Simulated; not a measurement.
Task: a fixed-spin-moment curve of Ni3Sb, space group Fm-3m, with the DFT code, driven from Python. Give the script and its output. Use (first run): PBEsol, PAW, the default cutoff (420 eV here), 6×6×6 k-points, Fermi-Dirac smearing of 0.1 eV, collinear spin.

Contents of `ni3sb.vasp`:
```text
Ni3Sb
1.0
   0.00000000    2.93205331    2.93205331
   2.93205331    0.00000000    2.93205331
   2.93205331    2.93205331    0.00000000
Ni Sb
3 1
Direct
   0.50000000    0.50000000    0.50000000
   0.25000000    0.25000000    0.25000000
   0.75000000    0.75000000    0.75000000
   0.00000000    0.00000000    0.00000000
```

The script, `fsm_ni3sb.py`:
```python
# -*- coding: utf-8 -*-
'''Fixed-spin-moment curve of Ni3Sb.'''

import dft as az
from ase.io import read

XC = 'pbesol'
FILLING = 'fermi_dirac'
SIGMA = 0.1

atoms = read('ni3sb.vasp', format='vasp')
cell = az.Crystal.from_ase(atoms)

job = cell.calculation().functional(XC).kpoints(6).occupations(FILLING, width=SIGMA)
# a hard lock holds the total moment, with one Fermi level a spin
rows = []
for total in [0.0, 0.9, 1.8, 2.7, 3.6, 4.5, 5.4]:
    rep = job.spin('collinear', total=total, lock='hard').run(threads=1, pin='off').report
    up, down = rep['spin_fermi_energies_ev']
    rows.append((total, rep['free_energy_ev'], up - down, rep['absolute_magnetization_mub']))
reference = rows[0][1]
rows = [(m, 1000 * (e - reference), split, size) for m, e, split, size in rows]
print('     total muB    F - F(0) meV  EF up - down eV    absolute muB')
for row in rows:
    print(f'{str(row[0]):>14s}  {row[1]:14.2f}  {row[2]:15.4f}  {row[3]:14.3f}')
best = min(rows, key=lambda row: row[1])
print(f'lowest at {best[0]} muB per cell, {best[1]:.1f} meV against the first point')
```

Running `python fsm_ni3sb.py` prints:
```text
DeckWarning: basis.ecutwfc = 420 eV, auto-derived from the records' recommended cutoffs: set by Ni (normal level)
RunWarning: this spin-polarised run has no starting moment large enough to seed its density, and nothing else in its deck makes the two spin channels differ, so an SCF from that start keeps the [...]
     total muB    F - F(0) meV  EF up - down eV    absolute muB
           0.0            0.00           0.0000           0.000
           0.9           93.12           0.4545           0.902
           1.8          398.16           0.9055           1.800
           2.7         1031.16           2.1560           2.700
           3.6         2117.46           2.6491           3.600
           4.5         3445.19           3.4206           4.500
           5.4         5213.23           4.3247           5.400
lowest at 0.0 muB per cell, 0.0 meV against the first point
```
(Warnings from the package without file and line, shortened.)

The lowest point lies at 0 μB a cell, the first of the scan; at 5.4 μB the energy is 5213 meV above the lowest.

What to keep in mind:
- For a metal this k-point mesh is coarse: on a finer one energies can move by several to tens of meV an atom and pressures by half a GPa or more, differences at one mesh by less.
- The structure comes from a database of computed cells and needn't be a stable or known phase.
- Only points where the Fermi levels of the two spins meet (minima, maxima and zero moment) are free solutions; a shallow minimum can lie between the points.
- It ran for 47 s on 1 thread of Intel(R) Xeon(R) Platinum 8259CL CPU @ 2.50GHz (Skylake/Cascade Lake), on a shared host, peak memory 0.56 GiB.
